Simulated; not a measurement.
## Notes on TaTl3S4

```xyz
8
Lattice="-3.8643 3.8643 3.8643 3.8643 -3.8643 3.8643 3.8643 3.8643 -3.8643" Properties=species:S:1:pos:R:3 pbc="T T T"
S     1.3911    1.3911    1.3911
S    -2.4731    2.4731    2.4731
S     2.4731    2.4731   -2.4731
S     2.4731   -2.4731    2.4731
Tl    3.8643    0.0000    0.0000
Tl    0.0000    3.8643    0.0000
Tl    0.0000    0.0000    3.8643
Ta    0.0000    0.0000    0.0000
```

Level: PBE, no spin polarisation; 420 eV; 5×5×5 Γ-centred mesh; fermi-dirac occupations (width 0.1 eV); the program, fixed geometry.

Charges: Bader charges in e: Ta +1.92, Tl +0.58, S -0.92. In the mean Ta gives up most and S takes most.
Band edges: Within 0.7 eV of the edges, the states project mainly on S p (69 %) and Tl s (17 %) below the gap and on Ta d (46 %), Tl p (24 %) and S p (23 %) above it.
Forces: The largest is on S2 (and as large on other atoms): 1.98 eV/Å, components (-1.14, 1.14, 1.14). It makes 0° with the line to a nearest neighbour, Ta8 at 2.41 Å, pointing towards it.
Electronic structure: The gap is 2.28 eV, direct at the points sampled.
Contacts: S–Ta at 2.41 Å: least valence density 0.63 e/Å³ and ELF 0.40 there. Tl–S at 3.16 Å: least valence density 0.15 e/Å³ and ELF 0.15 there, a closed-shell (ionic or weak) contact. Both are smooth PAW fields, read partly inside the augmentation spheres.

Origin: a database entry at a rescaled volume. Caveats: no spin-orbit coupling, which can shift this gap by tenths of an eV; atoms or cell far from equilibrium.

Cost: the run behind this (8 atoms in its input) needed 90 s of wall time on one thread (processor not recorded). The program was a development build.
